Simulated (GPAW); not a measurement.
**MoWSe4: changing the Hubbard U on Mo d**

```cif
data_structure
_symmetry_space_group_name_H-M 'P 1'
_symmetry_Int_Tables_number 1
_cell_length_a 3.3276
_cell_length_b 3.3276
_cell_length_c 14.3233
_cell_angle_alpha 90.000
_cell_angle_beta 90.000
_cell_angle_gamma 120.000
_cell_volume 137.35
loop_
_atom_site_label
_atom_site_type_symbol
_atom_site_fract_x
_atom_site_fract_y
_atom_site_fract_z
_atom_site_occupancy
W1 W 0.33333 0.66667 0.00000 1
Mo1 Mo 0.00000 0.00000 0.50000 1
Se1 Se 0.00000 0.00000 0.88257 1
Se2 Se 0.33333 0.66667 0.61682 1
Se3 Se 0.33333 0.66667 0.38318 1
Se4 Se 0.00000 0.00000 0.11743 1
```

The cell comes from a database or a generator and needn't be the stable form of this composition.

Kept alike: task band structure; functional PBEsol; k mesh 7 × 7 × 2; occupations fermi-dirac, width 0.05 eV; no spin polarisation. Program: GPAW, PAW data sets generated for this functional, cutoff 600 eV. The mesh is that of the run's cell of 6 atoms. No spin-orbit coupling.

```tsv
Hubbard U on Mo d, U (eV)	band gap (eV)	pressure (GPa)
0	1.205	-4.69
1	1.178	-4.65
2	1.138	-4.60
3	1.075	?
4	0.961	-4.46
8	1.003	-4.10
```

Pressure is positive in compression; the values hold the error of the finite cutoff, so their zero can differ a little from the energy's minimum. U acts here on a shell without spin polarisation. Spin-orbit coupling, left out here, moves the band edges of heavy atoms and can close or invert small gaps. How U acts hangs on the program's projectors. Gaps are the smaller of the mesh's and the band path's.

Fit the rows shown and predict the run at 3 eV.

A least-squares parabola through the rows shown is pressure = 0.00426 U² + 0.0401 U - 4.693 (largest miss 0.004); at U = 3 it gives -4.53 GPa. The run gave: pressure -4.54 GPa.

The tension in the fixed cell eases steadily as U rises, from -4.69 to -4.10 GPa, so the preferred volume moves towards the one imposed. The probable reason is that U penalises fractional d occupation and so weakens the covalent Mo–Se bonding that pulls the layer together. The smooth response explains why the parabola predicts the omitted pressure so closely.

The gap behaves differently: it narrows ever faster up to U = 4 eV, yet is slightly wider again at 8 eV. In trigonal-prismatic layers of this kind, both band edges are largely metal d states mixed with Se p, so U doesn't simply push filled and empty levels apart as in a Mott insulator. Since it acts on Mo but not W, it also shifts the two layers' bands against each other. The reversal suggests a change in the states or k points that form the edges, which projected bands could test. A smaller gap at moderate U is therefore no sign of a better description of the quasiparticle gap.

Wall-clock times with 6 atoms in the input: PBEsol band structure, 4.6 min; PBEsol+U band structure (5 runs), 4.6 to 5.7 min each. They ran on one thread of Arm Neoverse V2. Each time covers all that its run computed. The hosts were shared with other jobs.
